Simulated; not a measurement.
Input for the program (plane-wave DFT, PAW):

```yaml
crystal:
  lattice:
    - [0.0, 3.2529683899, 3.2529683899]
    - [3.2529683899, 0.0, 3.2529683899]
    - [3.2529683899, 3.2529683899, 0.0]
  atoms:
    - { symbol: Li, position: [0.25, 0.25, 0.25] }
    - { symbol: Li, position: [0.75, 0.75, 0.75] }
    - { symbol: Li, position: [0.5, 0.5, 0.5] }
    - { symbol: Sb, position: [0.0, 0.0, 0.0] }
basis:
  ecutwfc: 420
kpoints:
  mp_grid: { grid: [8, 8, 8] }
hamiltonian:
  xc: lda
scf:
  occupations: { method: gaussian, width: 0.02 }
output:
  forces: true
  stress: true
  eigenvalues: true
```

Run as
```bash
dft run input.yaml --threads 1 --pin off --max-ram 2560MiB --backend cpu --events-out ev --progress --plain --runs-dir out
```

All numbers below come from DFT LDA, scalar-relativistic, plane waves, PAW.

From the run's log, abridged:

```
Pseudopotentials: kind: paw
Pseudopotential: Li, paw, valence charge 3, recommended cutoff 420 eV (normal)
Pseudopotential: Sb, paw, valence charge 15, recommended cutoff 420 eV (normal)
Functional definition: SPW92
Crystal: 4 atoms, lattice volume = 68.845 Å³
Basis set: ecut = 420 eV, 1363 PW (Γ)
Bands: 16, of which v1, the nominal top of the filled ones, is band 12 counted from 1 (11 counted from 0)
Symmetry: 48 space group operations
Space group: Fm-3m (ITA 225), of the structure as read, at distance tolerance 4.1e-5 Å
k-points: 29 of 512
Initial density: superposition of atomic densities (neutral atoms: chi_scale 0, normalization atom), corrected by the library's trained network
Initial wavefunctions: pseudopotential atomic-orbital guess
Functional: x = slater, c = lda
SCF iter   1: F=—  HF=-6943.542797 eV  |F-HF|=—  |Δ(HF+E_count)|=         —  Δρ=6.68e-3  dr2=1.10e-2  ethr=1.77e-3  ⟨swp⟩=5.3  Hψ=2389  notcnv=0
SCF iter   2: F=—  HF=-6943.530430 eV  |F-HF|=—  |Δ(HF+E_count)|=   1.24e-2  Δρ=2.64e-3  dr2=1.72e-3  ethr=4.59e-5  ⟨swp⟩=2.0  Hψ=1161  notcnv=0
SCF iter   3: F=—  HF=-6943.528507 eV  |F-HF|=—  |Δ(HF+E_count)|=   1.92e-3  Δρ=3.73e-4  dr2=6.76e-5  ethr=7.17e-6  ⟨swp⟩=2.0  Hψ=909  notcnv=0
SCF iter   4: F=—  HF=-6943.528493 eV  |F-HF|=—  |Δ(HF+E_count)|=   1.44e-5  Δρ=8.98e-5  dr2=5.16e-6  ethr=2.82e-7  ⟨swp⟩=2.0  Hψ=723  notcnv=0
SCF iter   5: F=—  HF=-6943.528491 eV  |F-HF|=—  |Δ(HF+E_count)|=   1.38e-6  Δρ=1.76e-5  dr2=3.56e-7  ethr=2.15e-8  ⟨swp⟩=3.0  Hψ=730  notcnv=0
SCF iter   6: F=-6943.528491 eV  HF=-6943.528491 eV  |F-HF|=7.55e-9  |Δ(HF+E_count)|=   8.93e-8  Δρ=2.49e-6  dr2=1.08e-8  ethr=4.17e-10  ⟨swp⟩=5.9  Hψ=1967  notcnv=0
SCF 1 converged in 6 iterations: F = -6943.528491 eV  dr2 = 1.08e-8
SCF converged after 6 iterations
Free energy (F): -6943.528491 eV
Harris-Foulkes:  -6943.528491 eV  (|F-HF|=7.55e-9)
Internal energy: -6943.528491 eV  (E = F + TS)
E sigma→0 (E₀):  -6943.528491 eV
Fermi energy:    5.872017 eV
--- Per-component energies (eV) ---
  E_band       = -447.734793
  E_kinetic    = 276.108394
  E_local      = -2147.975116  (includes V_loc(G=0)·N_el)
  E_nonlocal   = 268.541622
  E_hartree    = 914.555260
  E_xc         = -170.648580
  E_vxc        = -140.141141  (∫ρ·V_xc dr)
  E_paw        = -4484.120889  (= ΣΔE_a)
  E_vpaw       = -533.383277  (= ΣTr[D̂ρ^β])
  E_aug_tail   = 0.000053  (compensation charges beyond the density's cutoff)
  E_ewald      = -1600.548059
  E_core_change = 0.558824  (= ΣΔE_core)
  E_smearing   =  0.000000  (= −TS)
--- Forces (eV/Å), atoms counted from 1 ---
  atom   1  Li     0.00000000     0.00000000     0.00000000
  atom   2  Li     0.00000000     0.00000000     0.00000000
  atom   3  Li     0.00000000     0.00000000     0.00000000
  atom   4  Sb     0.00000000     0.00000000     0.00000000
--- Stress (GPa, compression-positive) ---
       -1.929447       0.000000       0.000000
        0.000000      -1.929447       0.000000
        0.000000       0.000000      -1.929447
  P = ⅓ Tr σ = -1.9294 GPa (-19.294 kbar)
--- Band table (eV; the first three rows and the last of 29) ---
  k-point 0: bands = ["-40.4246", "-39.5632", "-39.5525", "-22.2890", "-22.2890", "-22.2890", "-22.2768", "-22.2768", "-3.9113", "5.4978", "5.4978", "5.4978", "7.8576", "8.4745", "8.4745", "8.4745"]
  k-point 1: bands = ["-40.4245", "-39.5628", "-39.5530", "-22.2888", "-22.2888", "-22.2887", "-22.2768", "-22.2768", "-3.8315", "4.4953", "5.3521", "5.3521", "8.0438", "8.7207", "8.7207", "9.3695"]
  k-point 2: bands = ["-40.4243", "-39.5617", "-39.5542", "-22.2882", "-22.2882", "-22.2881", "-22.2767", "-22.2767", "-3.6182", "3.0846", "5.0899", "5.0899", "7.9716", "8.4643", "8.4643", "10.4232"]
  k-point 28: bands = ["-40.4239", "-39.5580", "-39.5580", "-22.2872", "-22.2872", "-22.2859", "-22.2772", "-22.2761", "-2.9709", "2.6273", "2.6273", "2.9727", "8.3494", "8.9689", "10.6037", "10.6037"]
```

The calculation finished and met its thresholds.

The run took 7.1 s on 1 thread of Intel(R) Xeon(R) Processor @ 2.50GHz (Skylake/Cascade Lake) (shared host), peak memory 0.35 GiB.